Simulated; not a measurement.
# CrSBr (Pmmn): further runs, part 2 of 2

The steps go on from the part before.

**4. Relaxation of cell and atoms, LDA+U, collinear spin, ferromagnetic start**

input.yaml

```yaml
crystal:
  lattice:
    - [3.54045614, 0.0, 0.0]
    - [0.0, 4.75547185, 0.0]
    - [0.0, 0.0, 8.39404235]
  atoms:
    - { symbol: Br, position: [0.5, 0.5, 0.33404214] }
    - { symbol: Br, position: [0.0, 0.0, 0.66595786] }
    - { symbol: Cr, position: [0.0, 0.5, 0.1212566], spin: 3.0 }
    - { symbol: Cr, position: [0.5, 0.0, 0.8787434], spin: 3.0 }
    - { symbol: S, position: [0.0, 0.0, 0.07049857] }
    - { symbol: S, position: [0.5, 0.5, 0.92950143] }
hamiltonian:
  xc: lda
  pseudopotentials: { kind: paw }
  hubbard: { sites: [{ species: Cr, l: d, u_eff: 3.0 }] }
magnetization:
  spin_polarized: true
kpoints:
  mp_grid: { grid: [8, 6, 3] }
scf:
  occupations: { method: fermi_dirac, width: 0.05 }
output:
  forces: true
  stress: true
  eigenvalues: true
  write_density: true
  write_potential: true
  elf: true
  volumetric_format: npy
relax:
  f_tol: 0.01
  max_steps: 40
  cell: { stress_tol: 0.05 }
```

Launch:

```
$ dft run input.yaml --threads 2 --pin off --max-ram 5632MiB --backend cpu --events-out ev --progress --plain --runs-dir out
```

Run time: 3 min. Hardware: 2 threads of Arm Neoverse V1, shared host; peak memory 0.79 GiB.

It converged, with:

| Property | Result |
| --- | --- |
| Free energy | -13773.0129 eV |
| Relaxed volume | 21.22 Å³/atom |
| Relaxed cell | a = 3.497 Å, b = 4.675 Å, c = 7.788 Å, α = 90.00°, β = 90.00°, γ = 90.00° |
| Space group after relaxing (to 0.05 Å) | Pmmn (No. 59) |
| Energy gained by relaxing | 15.8 meV/atom |
| Ionic steps | 9 |
| Pressure after relaxing | 0.0 GPa |
| Band gap on the k mesh | 0.42 eV, indirect (least direct gap 0.42 eV) |
| Net moment | 6.00 μB per cell |
| Absolute moment | 7.13 μB per cell |
| Site moments | Br -0.04; Cr +2.84; S -0.17 μB |

Step by step:
```
step  energy change (eV)  largest force (eV/Å)  volume (Å³)
   1              0.0000                0.2633       141.33
   2             -0.0776                0.1534       132.46
   3             -0.0939                0.0711       127.77
   4             -0.0967                0.0502       127.51
   5             -0.0973                0.0235       127.71
   6             -0.0976                0.0243       127.38
   7             -0.0977                0.0004       127.32
   8             -0.0948                0.0004       127.32
   9             -0.0948                0.0004       127.32
```

Final structure:
```yaml
crystal:
  lattice:
    - [3.49723, 0.00000, 0.00000]
    - [0.00000, 4.67491, 0.00000]
    - [0.00000, 0.00000, 7.78779]
  atoms:
    - { symbol: Br, position: [0.50000, 0.50000, 0.35597] }
    - { symbol: Br, position: [0.00000, 0.00000, 0.64403] }
    - { symbol: Cr, position: [0.00000, 0.50000, 0.13057] }
    - { symbol: Cr, position: [0.50000, 0.00000, 0.86943] }
    - { symbol: S, position: [0.00000, 0.00000, 0.07412] }
    - { symbol: S, position: [0.50000, 0.50000, 0.92588] }
```

Levels at points of the mesh, in eV from the valence-band top:
Spin up:
```tsv
k point	band 28	band 29	band 30	band 31	band 32	band 33
(0.00, 0.00, 0.00)	-0.62	-0.35	0.00	0.60	0.60	1.92
(0.00, -0.50, 0.00)	-0.83	-0.81	-0.81	2.26	2.26	2.55
(-0.50, 0.00, 0.00)	-1.52	-0.84	-0.84	0.45	0.45	1.96
(-0.50, -0.50, 0.00)	-1.83	-1.01	-1.01	2.10	2.10	2.65
```
Spin down:
```csv
k point,band 21,band 22,band 23,band 24,band 25,band 26,band 27,band 28
"(0.00, 0.00, 0.00)",-1.92,-0.80,-0.35,-0.28,2.00,2.30,2.31,2.90
"(0.00, -0.50, 0.00)",-1.47,-1.47,-1.46,-1.46,2.20,2.20,3.02,3.02
"(-0.50, 0.00, 0.00)",-1.84,-1.84,-1.60,-1.60,2.36,2.36,2.68,2.68
"(-0.50, -0.50, 0.00)",-2.19,-2.19,-1.63,-1.63,2.75,2.75,3.23,3.23
```

Eigenvalues of the final occupation matrices:
```tsv
site	spin	trace	eigenvalues
site 1	1	3.99	0.51 0.53 0.98 0.98 0.98
site 1	2	0.77	0.08 0.08 0.08 0.27 0.27
site 2	1	3.99	0.51 0.53 0.98 0.98 0.98
site 2	2	0.77	0.08 0.08 0.08 0.27 0.27
```

Caveat: the magnetic or orbital state may not be the lowest; odd divisions of the mesh miss points on the zone boundary, where band edges often lie, so the gap on the mesh can be too wide; the plane-wave basis is chosen anew once the cell has moved, so the energies of steps on either side of that aren't comparable; only a ferromagnetic start was run, and an antiferromagnetic order may lie lower in energy; the PAW data sets come from PBE, with cores solved anew for the run's functional, which leaves a small shift of forces and pressure. The state reached can hang on the start; a lower one may exist.

**5. Relaxation of cell and atoms, LDA+U, collinear spin, ferromagnetic start**

input.yaml, as its differences from that of step 4:

```diff
@@ -15,3 +15,3 @@
   pseudopotentials: { kind: paw }
-  hubbard: { sites: [{ species: Cr, l: d, u_eff: 3.0 }] }
+  hubbard: { sites: [{ species: Cr, l: d, u_eff: 4.0 }] }
 magnetization:
```

Launch:

```
$ dft run input.yaml --threads 2 --pin off --max-ram 5632MiB --backend cpu --events-out ev --progress --plain --runs-dir out
```

Run time: 3.5 min. Hardware: 2 threads of Arm Neoverse V1, shared host; peak memory 0.79 GiB.

The run converged. Its results:

| Item | Value |
| --- | --- |
| Free energy | -13771.8826 eV |
| Relaxed volume | 21.38 Å³/atom |
| Relaxed cell | a = 3.515 Å, b = 4.698 Å, c = 7.769 Å, α = 90.00°, β = 90.00°, γ = 90.00° |
| Space group after relaxing (to 0.05 Å) | Pmmn (No. 59) |
| Energy gained by relaxing | 11.5 meV/atom |
| Ionic steps | 10 |
| Pressure after relaxing | 0.0 GPa |
| Band gap on the k mesh | 0.30 eV, indirect (least direct gap 0.37 eV) |
| Net moment | 6.00 μB per cell |
| Absolute moment | 7.47 μB per cell |
| Site moments | Br -0.07; Cr +2.93; S -0.22 μB |

Step by step:
```
step  energy change (eV)  largest force (eV/Å)  volume (Å³)
   1              0.0000                0.1830       141.33
   2             -0.0522                0.1009       133.48
   3             -0.0677                0.0764       128.35
   4             -0.0703                0.0899       128.26
   5             -0.0717                0.0391       128.21
   6             -0.0718                0.0079       128.54
   7             -0.0692                0.0082       128.54
   8             -0.0694                0.0005       128.29
   9             -0.0693                0.0005       128.29
  10             -0.0693                0.0005       128.29
```

Final structure:
```
CELL_PARAMETERS angstrom
3.51478 0.00000 0.00000
0.00000 4.69833 0.00000
0.00000 0.00000 7.76881
ATOMIC_POSITIONS crystal
Br 0.50000 0.50000 0.35763
Br 0.00000 0.00000 0.64237
Cr 0.00000 0.50000 0.13138
Cr 0.50000 0.00000 0.86862
S 0.00000 0.00000 0.07479
S 0.50000 0.50000 0.92521
```

Levels at points of the mesh, in eV from the valence-band top:
Spin up:
```
             k point  band 28  band 29  band 30  band 31  band 32  band 33
  (0.00, 0.00, 0.00)    -0.82    -0.33     0.00     0.51     0.52     1.83
 (0.00, -0.50, 0.00)    -0.92    -0.91    -0.91     2.16     2.16     2.45
 (-0.50, 0.00, 0.00)    -1.63    -0.94    -0.94     0.33     0.33     1.85
(-0.50, -0.50, 0.00)    -2.08    -1.16    -1.16     1.99     1.99     2.57
```
Spin down:
```tsv
k point	band 22	band 23	band 24	band 25	band 26	band 27
(0.00, 0.00, 0.00)	-0.76	-0.34	-0.27	2.41	2.67	2.79
(0.00, -0.50, 0.00)	-1.44	-1.39	-1.39	2.64	2.64	3.41
(-0.50, 0.00, 0.00)	-1.79	-1.55	-1.55	2.76	2.76	2.97
(-0.50, -0.50, 0.00)	-2.06	-1.54	-1.54	3.19	3.19	3.64
```

Eigenvalues of the final occupation matrices:
```
  site  spin  trace               eigenvalues
site 1     1   4.02  0.52 0.55 0.98 0.99 0.99
site 1     2   0.69  0.06 0.07 0.07 0.25 0.25
site 2     1   4.02  0.52 0.55 0.98 0.99 0.99
site 2     2   0.69  0.06 0.07 0.07 0.25 0.25
```

Caveat: the magnetic or orbital state may not be the lowest; odd divisions of the mesh miss points on the zone boundary, where band edges often lie, so the gap on the mesh can be too wide; the plane-wave basis is chosen anew once the cell has moved, so the energies of steps on either side of that aren't comparable; only a ferromagnetic start was run, and an antiferromagnetic order may lie lower in energy; the PAW data sets come from PBE, with cores solved anew for the run's functional, which leaves a small shift of forces and pressure. A k mesh can miss the band edges.

**6. Overview**

| U | gap on the mesh (eV) | pressure (GPa) | moment (μB) | relaxed volume (Å³/atom) |
| --- | --- | --- | --- | --- |
| Cr d U = 1 eV | 0.32 | 0.0 | 6.00 | 20.90 |
| Cr d U = 2 eV | 0.41 | 0.0 | 6.00 | 21.06 |
| Cr d U = 3 eV | 0.42 | 0.0 | 6.00 | 21.22 |
| Cr d U = 4 eV | 0.30 | 0.0 | 6.00 | 21.38 |

Alike in all rows: task relaxation of cell and atoms; level LDA+U; potentials or basis built-in PAW; spin collinear, ferromagnetic start; cell relaxed; k mesh 8 × 6 × 3; cutoff (eV) 420; smearing fermi-dirac 0.05 eV.

Caveats: the magnetic or orbital state may not be the lowest; odd divisions of the mesh miss points on the zone boundary, where band edges often lie, so the gap on the mesh can be too wide; the plane-wave basis is chosen anew once the cell has moved, so the energies of steps on either side of that aren't comparable; only a ferromagnetic start was run, and an antiferromagnetic order may lie lower in energy; the PAW data sets come from PBE, with cores solved anew for the run's functional, which leaves a small shift of forces and pressure.

Total energies depend on the potentials used, so only differences within one code and one set of settings carry meaning.
